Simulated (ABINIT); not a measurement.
Crystal: SrAlSi.

```
Sr Si Al
1.0
     4.24978    0.00000    0.00000
    -2.12489    3.68042    0.00000
     0.00000    0.00000    4.77950
Sr Si Al
1 1 1
Direct
  0.00000 0.00000 0.00000
  0.33333 0.66667 0.50000
  0.66667 0.33333 0.50000
```

Measurements of this composition are mostly on another form, of space group No. 191.

* Program: ABINIT 10.8.3 (patched build)
* Task: single point
* Functional: PBE
* Potentials or basis: JTH PAW PBE v2.0
* Cutoff: 408 eV
* k mesh: 7 × 7 × 6
* Occupations: fermi-dirac, width 0.05 eV
* Spin: no spin polarisation

On this cell: pressure 0.2 GPa; largest force under 0.003 eV/Å; band gap on the k mesh none (metal or under the smearing width).

The same run follows on a disturbed copy (atoms moved at random, drawn with an rms of 0.05 Å):

```
Sr Si Al
1.0
     4.24978    0.00000    0.00000
    -2.12489    3.68042    0.00000
     0.00000    0.00000    4.77950
Sr Si Al
1 1 1
Direct
  0.00176 0.00477 0.98907
  0.31594 0.65426 0.50927
  0.67301 0.33823 0.50769
```

Question: What does the disturbed cell give?

Answer: The energy (extrapolated to zero smearing) moves by +19.5 meV/atom; pressure 0.5 GPa; largest force 0.969 eV/Å; band gap on the k mesh none (metal or under the smearing width).

Forces in eV/Å, atoms in the order of the input:
```
Sr  -0.020 -0.073  0.357
Si   0.707  0.643 -0.158
Al  -0.687 -0.570 -0.199
```

Stress tensor (GPa, compression positive):
```
 1.95  1.14 -0.02
 1.14 -0.21 -0.07
-0.02 -0.07 -0.22
```

Of two timed runs behind this (PBE single point; inputs of 3 atoms), the shorter needed 24 s of wall time and the longer 94 s, on one thread of Arm Neoverse V1. Launch command: `abinit run.abi > log 2>&1`. The hosts were shared with other jobs.
